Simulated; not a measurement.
The calculation used DFT PBE, scalar-relativistic, plane waves, PAW. Settings: cutoff 420 eV, Γ-centred meshes spaced at most about 0.3 Å⁻¹ (2π included), Gaussian smearing. Spin is collinear.

Temperature and zero-point effects are left out.

Compare these two cells of GdNbO₄, each relaxed at this level.

A. (parallel moments up to 6.8 μB)

```cif
data_structure
_symmetry_space_group_name_H-M 'C2/c'
_symmetry_Int_Tables_number 15
_cell_length_a 7.2328
_cell_length_b 11.2409
_cell_length_c 5.1747
_cell_angle_alpha 90.000
_cell_angle_beta 132.067
_cell_angle_gamma 90.000
_cell_volume 312.32
loop_
_atom_site_label
_atom_site_type_symbol
_atom_site_symmetry_multiplicity
_atom_site_Wyckoff_symbol
_atom_site_fract_x
_atom_site_fract_y
_atom_site_fract_z
_atom_site_occupancy
Gd1 Gd 4 e 0.00000 0.87217 0.75000 1
Nb1 Nb 4 e 0.50000 0.89060 0.75000 1
O1 O 8 f 0.25280 0.96627 0.30777 1
O2 O 8 f 0.65733 0.79150 0.65985 1
```

B. (parallel moments up to 6.8 μB)

```cif
data_structure
_symmetry_space_group_name_H-M 'P-43m'
_symmetry_Int_Tables_number 215
_cell_length_a 4.6751
_cell_length_b 4.6751
_cell_length_c 4.6751
_cell_angle_alpha 90.000
_cell_angle_beta 90.000
_cell_angle_gamma 90.000
_cell_volume 102.18
loop_
_atom_site_label
_atom_site_type_symbol
_atom_site_symmetry_multiplicity
_atom_site_Wyckoff_symbol
_atom_site_fract_x
_atom_site_fract_y
_atom_site_fract_z
_atom_site_occupancy
Gd1 Gd 1 a 0.00000 0.00000 0.00000 1
Nb1 Nb 1 b 0.50000 0.50000 0.50000 1
O1 O 4 e 0.27077 0.27077 0.72923 1
```

Question: Which form is favoured at zero pressure, and by what margin per atom?

Answer: A is lower, by 236 meV/atom. A has space group C2/c (No. 15), 13.0 Å³/atom and a gap of 3.23 eV on its mesh; B has space group P-43m (No. 215), 17.0 Å³/atom and a gap of 3.24 eV. Counting O atoms around Gd and Nb (those within 1.25 times the shortest such distance or 1.15 times the sum of covalent radii, 1.27 where that leaves under three; a plus sign parts nearer from farther groups), A has Gd 8, Nb 4+2 and B has Gd 4, Nb 4. The denser one is the lower, and pressure would at first widen the difference. Origin: A, reached from a Materials Project cell; B, invented. Shaken at random and relaxed again, A came back. Shaken at random and relaxed again, B came back.

Kohn–Sham gaps at this level usually fall short of measured ones. The 4f shell of Gd is treated without a Hubbard U, which places its levels poorly. Another magnetic order may lie lower.
